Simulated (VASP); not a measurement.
The system is CrBr2.

```xyz
3
Lattice="3.7447 -1.8311 0.0000 3.7447 1.8311 0.0000 -0.7268 0.0000 6.4659" Properties=species:S:1:pos:R:3 pbc="T T T"
Br    2.0956    0.0000    4.9579
Br    4.6669    0.0000    1.5080
Cr    0.0000    0.0000    0.0000
```

The cell is a database's computed one.

```yaml
Program: VASP 6.6.1
Task: relaxation of cell and atoms
Functional: PBEsol
Dispersion: D4
Potentials_or_basis: VASP PAW PBE potentials, release 64 (Br, Cr_pv)
Cutoff: 600 eV
k_mesh: 6 × 6 × 3
Occupations: fermi-dirac, width 0.05 eV
Spin: collinear spin, ferromagnetic start
Starting_moments: "[0.0, 0.0, 3.0] μB"
```

At the start: pressure -2.3 GPa; volume 29.56 Å³/atom.

Where does the relaxation end?

Over 28 steps the energy falls by 38.0 meV/atom and the volume is 24.70 Å³/atom (-16.4 %); space group C2/m (No. 12, to 0.05 Å); moment 4.00 μB per cell.

Step by step:
```
step  energy change (eV)  largest force (eV/Å)  pressure (GPa)  volume (Å³)
   1              0.0000                0.3042           -2.29        88.67
   2             -0.0464                0.3256            0.06        83.33
   3             -0.0497                0.1871           -0.49        84.26
   4             -0.0625                0.2360           -0.09        82.46
   5             -0.0743                0.3145            0.65        79.90
   6             -0.0659                0.5074            2.59        74.89
   7             -0.0767                0.3676            1.18        78.36
   8             -0.0837                0.3140            1.00        78.03
   9             -0.0977                0.1704            0.55        77.01
  10             -0.1003                0.0632           -0.06        74.93
  11             -0.1021                0.0583            0.06        75.56
  12             -0.1023                0.0712            0.17        75.95
  13             -0.1024                0.0664            0.12        75.84
  14             -0.1037                0.0605            0.03        75.93
  15             -0.1065                0.0460           -0.17        76.20
  16             -0.1070                0.0176           -0.61        76.73
  17             -0.1076                0.0291           -0.42        76.50
  18             -0.1089                0.0787           -0.13        76.05
  19             -0.1091                0.1108            0.04        75.80
  20             -0.1102                0.0996            0.03        75.59
  21             -0.1125                0.0653            0.03        74.97
  22             -0.1130                0.0386            0.02        73.72
  23             -0.1135                0.0374            0.04        74.28
  24             -0.1137                0.0257           -0.17        74.45
  25             -0.1137                0.0198           -0.14        74.41
  26             -0.1140                0.0130           -0.09        74.24
  27             -0.1140                0.0051            0.02        74.02
  28             -0.1140                0.0077           -0.05        74.11
```

Final structure:
```xyz
3
Lattice="3.4409 -1.7906 0.0620 3.4409 1.7906 0.0620 -0.5577 0.0000 6.0042" Properties=species:S:1:pos:R:3 pbc="T T T"
Br    1.9817    0.0000    4.5622
Br    4.3424    0.0000    1.5660
Cr    0.0000    0.0000    0.0000
```

Caveat: the volume moved by over 15 % at a fixed basis, so the end points are rough; the PAW data sets were made with another functional, which shifts forces and pressure a little.

The PBEsol+D4 cell relaxation behind this (3 atoms in its input) needed 22 min of wall time on one MPI rank of Intel Xeon 6975P-C (Granite Rapids). Launch command: `mpirun -np 1 vasp_std > vasp.out`. The host was shared with other jobs.
